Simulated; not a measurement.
# HCl on several surfaces: where does it stick?

Plane-wave DFT, PBE+D3(BJ), scalar-relativistic PAW potentials, cutoff 420 eV, no spin-orbit coupling; no spin polarisation. One HCl on the relaxed slab of each surface, relaxed from 2 starts; the lowest end is kept. E_ads counts from the clean slab and the free molecule, negative is bound, no zero-point or thermal terms.

| surface | area per molecule (Å²) | slab thickness (Å) |
| --- | --- | --- |
| Si₃N₄ (P6_3/m)(100), top plane Si closed with OH | 44 | 5.4 |
| AlN (P6_3mc)(100), top plane AlN | 31 | 6.3 |
| GaN (P6_3mc)(100), top plane GaN closed with H | 33 | 6.5 |
| TiO₂ (P4_2/mnm)(110), top plane O | 39 | 5.8 |

**Question.** Order the surfaces by binding, and say what becomes of the molecule.

**Answer.**
| surface | E_ads (eV) | ends as | lowest atom over the slab (Å) |
| --- | --- | --- | --- |
| AlN (P6_3mc)(100), top plane AlN | -3.51 | Cl + H | 0.89 |
| TiO₂ (P4_2/mnm)(110), top plane O | -0.99 | Cl + H | 0.58 |
| Si₃N₄ (P6_3/m)(100), top plane Si closed with OH | -0.57 | one piece | 0.08 |
| GaN (P6_3mc)(100), top plane GaN closed with H | -0.36 | one piece | 1.00 |

**Question.** What does that mean for selective growth or etching at 500 K?

**Answer.** Where it stays in one piece the residence time is τ = 10⁻¹³ s × exp(−E_ads/k_BT): Si₃N₄ (P6_3/m)(100), top plane Si closed with OH 10^-7 s, GaN (P6_3mc)(100), top plane GaN closed with H 10^-9 s. Where it came apart without a barrier in the relaxation, the energy is that of a reaction, and the way back is recombination. The spread of 3.15 eV between the strongest and the weakest surface is 73 k_BT, which favours AlN (P6_3mc)(100), top plane AlN. Selectivity in a process also hangs on barriers, coverage, defects and the groups that really cover the surface; few starts were tried, so lower ends can exist.

Slabs are thin, meshes coarse (errors of a tenth or two of an eV), and their faces ideal or simply closed, not reconstructed as in a reactor.

Cost: about 330 core-minutes for the runs cited, on Intel Xeon 6975P-C (Granite Rapids), Arm Neoverse V1, Intel Xeon Processor @ 2.50GHz (Skylake/Cascade Lake) and other processors (shared hosts).